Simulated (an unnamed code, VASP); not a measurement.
**TiSe2: VASP beside the unnamed code**

The input INCAR:

```
PREC = Accurate
ENCUT = 520
EDIFF = 1E-6
ISMEAR = 0
SIGMA = 0.05
LREAL = False
LASPH = True
NELM = 150
ALGO = Normal
ISIF = 2
LWAVE = False
LCHARG = False
LMAXMIX = 4
LDAU = True
LDAUTYPE = 2
LDAUL = -1 2
LDAUU = 0 4
LDAUJ = 0 0
LDAUPRINT = 1
GGA = RP
IVDW = 13
NBANDS = 19
```

Contents of KPOINTS:

```
regular mesh
0
Gamma
  9 9 5
```

File POSCAR:

```
TiSe2
1.0
    3.4638164804      0.0000000000      0.0000000000
   -1.7319082402      2.9997530661      0.0000000000
    0.0000000000      0.0000000000      5.8814349967
Se Ti
2 1
Direct
    0.6666666667      0.3333333333      0.7448000000
    0.3333333333      0.6666666667      0.2552000000
    0.0000000000      0.0000000000      0.0000000000
```

The input input.yaml:

```yaml
crystal:
  lattice:
    - [3.4638164804, 0.0, 0.0]
    - [-1.7319082402, 2.9997530661, 0.0]
    - [0.0, 0.0, 5.8814349967]
  atoms:
    - { symbol: Se, position: [0.6666666667, 0.3333333333, 0.7448] }
    - { symbol: Se, position: [0.3333333333, 0.6666666667, 0.2552] }
    - { symbol: Ti, position: [0.0, 0.0, 0.0] }
kpoints:
  mp_grid: { grid: [9, 9, 5] }
scf:
  occupations: { method: gaussian, width: 0.05 }
hamiltonian:
  xc: rpbe
  dispersion: d4
  pseudopotentials: { kind: all_electron, lapw: { basis_error: 0.002 } }
  hubbard:
    sites: [{ species: Ti, l: d, u_eff: 4 }]
    double_counting: fll
    projectors: ortho-atomic
output:
  forces: true
  stress: true
  eigenvalues: true
  hubbard: {}
```

Change from the starting cell: volume scaled by 0.94.

Alike in both runs: task single point; functional RPBE; dispersion D4; k mesh 9 × 9 × 5; occupations gaussian, width 0.05 eV; no spin polarisation; Hubbard terms Ti d U = 4.0 eV.

|  | VASP | unnamed code |
| --- | --- | --- |
| version | VASP 6.6.1 | unnamed code |
| potentials or method | VASP PAW PBE potentials, release 64 (Se, Ti_sv) | all-electron LAPW, scalar-relativistic |
| plane-wave cutoff (eV) | 520 | see its input |

```tsv
	VASP	unnamed code	unnamed code less VASP
gap on the k mesh at the Fermi level (eV)	none	none	-
pressure (GPa)	8.3	8.7	+0.41
largest component of the traceless stress (GPa)	0.33	0.99	+0.658
rms of the force components (eV/Å)	0.520	0.452	-0.0678
dispersion energy (meV/atom)	-722.2	-722.4	-0.15
```

The programs project onto different local orbitals, so the same U acts differently. Atom by atom the forces differ by 0.068 eV/Å (rms over components). A gap of «none» marks a metal or a gap that the smearing closes. The unnamed code ran all-electron here, so the differences hold the error of VASP's frozen core and of both bases.

Caveats: U without spin polarisation on a metal has little footing; the PAW data sets were made with another functional, which shifts forces and pressure a little (VASP); U is the effective U less J, on atomic orbitals that reach past the spheres (unnamed code).

Run times:

|  | VASP | unnamed code |
| --- | --- | --- |
| wall time | not given | 16 s |
| run on | 1 core | 2 threads |
| processor | AMD EPYC 7R43 (Zen 3) | Arm Neoverse V2 |
| launch command | `mpirun -np 1 vasp_std > vasp.out` | `dft run input.yaml --threads 2 --pin off --max-ram 6144MiB --backend cpu --events-out ev --progress --plain --runs-dir out` |

Each run was timed once on a host shared with other jobs, which can slow it. A run may also have computed things that aren't shown. The unnamed code was a development build.
